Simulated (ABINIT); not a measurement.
# TbO2 (Fm-3m) in ABINIT: notebook, part 2 of 2

ABINIT 10.8.3 (patched build). Earlier steps stand in the parts before.

## Step 4: Single point, LDA, collinear spin, ferromagnetic start

The input, run.abi:

```
# Pseudopotentials
pp_dirpath "./"
pseudos "Tb.LDA_PW-JTH.xml, O.LDA_PW-JTH.xml"

# Structure
acell 3*1.0
rprim
     0.0000000000     4.9321851853     4.9321851853
     4.9321851853     0.0000000000     4.9321851853
     4.9321851853     4.9321851853     0.0000000000
ntypat 2
znucl 65 8
natom 3
typat 1 2 2
xred
     0.0000000000     0.0000000000     0.0000000000
     0.7500000000     0.7500000000     0.7500000000
     0.2500000000     0.2500000000     0.2500000000

# Plane-wave basis
ecut 517.016339 eV
pawecutdg 38.0

# k points
kptopt 1
ngkpt 7 7 7
nshiftk 1
shiftk 0.0 0.0 0.0

# Exchange and correlation
ixc 7

# Bands and occupations
nband 24
occopt 3
tsmear 0.05 eV

# Spin
nsppol 2
spinat
     0.0000000000     0.0000000000     6.0000000000
     0.0000000000     0.0000000000     0.0000000000
     0.0000000000     0.0000000000     0.0000000000

# SCF cycle
nstep 100
tolvrs 1.0e-9

# Output
iomode 3
prtwf 0
prtden 0
prteig 0
prtebands 0
```

Potentials or basis: JTH PAW LDA v2.0.

Started as:

```bash
mpirun --bind-to none -np 4 abinit run.abi > log 2>&1
```

run.abo:

```text
.Version 10.8.3 of ABINIT
 Symmetries : space group Fm -3 m (#225); Bravais cF (face-center cubic)
================================================================================
 Values of the parameters that define the memory need of the present run
     intxc =       0    ionmov =       0      iscf =      17    lmnmax =      32
     lnmax =       8     mgfft =      30  mpssoang =       4    mqgrid =    3001
     natom =       3  nloc_mem =       2    nspden =       2   nspinor =       1
    nsppol =       2      nsym =      48    n1xccc =       1    ntypat =       2
    occopt =       3   xclevel =       1
       mpw =         966          nfft =       27000          nkpt =          20
Pmy_natom=         1
 PAW method is used; the additional fine FFT grid is defined by:
   mgfftf=        40    nfftf =     64000
================================================================================
================================================================================

--------------------------------------------------------------------------------
------------- Echo of variables that govern the present computation ------------
--------------------------------------------------------------------------------
 -outvars: echo values of preprocessed input variables --------
            acell      1.0000000000E+00  1.0000000000E+00  1.0000000000E+00 Bohr
              amu      1.58925340E+02  1.59994000E+01
             ecut      1.90000000E+01 Hartree
              ixc           7
         kptrlatt        7    0    0      0    7    0      0    0    7
          kptrlen      4.88261423E+01
[... 292 lines left out ...]

--- !EnergyTermsWithPAWCore
iteration_state     : {dtset: 1, }
comment             : 'Components of total free energy, including PAW core contributions'
Total energy        : -1.18511404801601E+04
Total energy DC     : -1.18511404787103E+04
Total energy (eV)   : -3.22485961061018E+05
Total energy DC (eV): -3.22485961021565E+05
...

 Cartesian components of stress tensor (hartree/bohr^3)
  sigma(1 1)= -1.28529011E-04  sigma(3 2)=  0.00000000E+00
  sigma(2 2)= -1.28529011E-04  sigma(3 1)=  0.00000000E+00
  sigma(3 3)= -1.28529011E-04  sigma(2 1)=  0.00000000E+00

-Cartesian components of stress tensor (GPa)         [Pressure=  3.7815E+00 GPa]
- sigma(1 1)= -3.78145406E+00  sigma(3 2)=  0.00000000E+00
- sigma(2 2)= -3.78145406E+00  sigma(3 1)=  0.00000000E+00
- sigma(3 3)= -3.78145406E+00  sigma(2 1)=  0.00000000E+00

== END DATASET(S) ==============================================================
================================================================================

 -outvars: echo values of variables after computation  --------
            acell      1.0000000000E+00  1.0000000000E+00  1.0000000000E+00 Bohr
           etotal     -1.6289318565E+02
            fcart     -0.0000000000E+00 -0.0000000000E+00 -0.0000000000E+00
                      -0.0000000000E+00 -0.0000000000E+00 -0.0000000000E+00
                      -0.0000000000E+00 -0.0000000000E+00 -0.0000000000E+00
            rprim      0.0000000000E+00  4.9321851853E+00  4.9321851853E+00
                       4.9321851853E+00  0.0000000000E+00  4.9321851853E+00
                       4.9321851853E+00  4.9321851853E+00  0.0000000000E+00
           strten     -1.2852901091E-04 -1.2852901091E-04 -1.2852901091E-04
                       0.0000000000E+00  0.0000000000E+00  0.0000000000E+00
           xangst      0.0000000000E+00  0.0000000000E+00  0.0000000000E+00
                       3.9149999974E+00  3.9149999974E+00  3.9149999974E+00
                       1.3049999991E+00  1.3049999991E+00  1.3049999991E+00
             xred      0.0000000000E+00  0.0000000000E+00  0.0000000000E+00
                       7.5000000000E-01  7.5000000000E-01  7.5000000000E-01
                       2.5000000000E-01  2.5000000000E-01  2.5000000000E-01
 Calculation completed.
```

Results:

```
Free energy                                           : -4432.5494 eV
Pressure                                              : 3.8 GPa
Band gap on the k mesh                                : none (metal or under the smearing width)
Net moment                                            : -0.02 μB per cell
Valence electrons inside the program's atomic spheres : Tb 16.76; O 4.48
```

Levels at points of the mesh, in eV from the Fermi level:
Spin up:
| k point | band 11 | band 12 | band 13 | band 14 | band 15 | band 16 | band 17 | band 18 | band 19 | band 20 |
| --- | --- | --- | --- | --- | --- | --- | --- | --- | --- | --- |
| (0.00, 0.00, 0.00) | -1.50 | -1.50 | -0.84 | -0.84 | -0.84 | 0.08 | 0.84 | 0.84 | 0.84 | 6.04 |
Spin down:
```
           k point  band 13  band 14  band 15  band 16  band 17  band 18
(0.00, 0.00, 0.00)    -0.70     0.09     0.09     0.09     0.39     0.39
```

Caveat: the magnetic or orbital state may not be the lowest; the starting moments collapsed, and a magnetic state may lie lower; spin-orbit coupling is left out, which moves the levels of the heavy elements; without U or exact exchange the f levels are misplaced, which can close gaps and shift moments and volumes. With open d or f shells a metallic result of LDA can be an artefact of self-interaction; +U or a hybrid may open a gap.

## Step 5: Single point, PBEsol, collinear spin, ferromagnetic start

Changes to run.abi since step 4:

```diff
@@ -2,3 +2,3 @@
 pp_dirpath "./"
-pseudos "Tb.LDA_PW-JTH.xml, O.LDA_PW-JTH.xml"
+pseudos "Tb.GGA_PBE-JTH.xml, O.GGA_PBE-JTH.xml"
 
@@ -20,4 +20,5 @@
 # Plane-wave basis
-ecut 517.016339 eV
-pawecutdg 38.0
+ecut 23.0
+pawecutdg 45.0
+pawxcdev 0
 
@@ -30,3 +31,3 @@
 # Exchange and correlation
-ixc 7
+ixc -116133
 
@@ -35,3 +36,3 @@
 occopt 3
-tsmear 0.05 eV
+tsmear 0.00183747
 
@@ -51,4 +52,8 @@
 prtwf 0
-prtden 0
 prteig 0
 prtebands 0
+enunit 1
+prtden 1
+prtvha 1
+prtvclmb 1
+prtpot 1
```

Potentials or basis: JTH PAW PBE v2.0.

Started as:

```bash
mpirun --bind-to none -np 4 abinit run.abi > log 2>&1
```

It converged, with:

- Free energy: -4425.9195 eV
- Pressure: 10.8 GPa
- Band gap on the k mesh: 0.30 eV, indirect (least direct gap 0.36 eV)
- Net moment: 6.99 μB per cell
- Site moments: Tb +6.28; O +0.28 μB
- Valence electrons inside the program's atomic spheres: Tb 16.60; O 4.55

Levels at points of the mesh, in eV from the valence-band top:
Spin up:
```csv
k point,band 15,band 16,band 17,band 18,band 19,band 20,band 21,band 22,band 23,band 24
"(0.00, 0.00, 0.00)",-4.50,-4.19,-0.36,-0.36,-0.36,5.39,5.39,6.32,11.65,11.65
```
Spin down:
| k point | band 8 | band 9 | band 10 | band 11 | band 12 | band 13 | band 14 | band 15 | band 16 | band 17 |
| --- | --- | --- | --- | --- | --- | --- | --- | --- | --- | --- |
| (0.00, 0.00, 0.00) | -4.29 | -4.29 | -0.95 | -0.95 | -0.95 | 0.57 | 0.57 | 0.57 | 0.60 | 1.41 |

Caveat: the magnetic or orbital state may not be the lowest; the PAW data sets were made with another functional, which shifts forces and pressure a little; spin-orbit coupling is left out, which moves the levels of the heavy elements; an odd mesh through Γ misses points on the zone boundary, where band edges often lie; without U or exact exchange the f levels are misplaced, which can close gaps and shift moments and volumes.

## Step 6: Summary

```tsv
task	cell	cell freedom (optcell)	optimiser (ionmov)	cutoff smearing ecutsm (Ha)	force stop (Ha/bohr)	gap on the mesh (eV)	pressure (GPa)	moment (μB)
relaxation of cell and atoms	relaxed	2	2	0.5	2e-05	0.28	0.0	6.99
single point	cell relaxed	-	-	-	-	0.28	-0.2	6.99
single point	as given	-	-	-	-	0.30	10.8	6.99
```

Alike in all rows: level PBEsol; potentials or basis JTH PAW PBE v2.0; spin collinear, ferromagnetic start; k mesh 7 × 7 × 7; cutoff (eV) 626; smearing fermi-dirac 0.05 eV.

Caveats: the magnetic or orbital state may not be the lowest; the PAW data sets were made with another functional, which shifts forces and pressure a little; spin-orbit coupling is left out, which moves the levels of the heavy elements; an odd mesh through Γ misses points on the zone boundary, where band edges often lie; without U or exact exchange the f levels are misplaced, which can close gaps and shift moments and volumes.

Absolute energies hang on the potentials; compare differences alone.
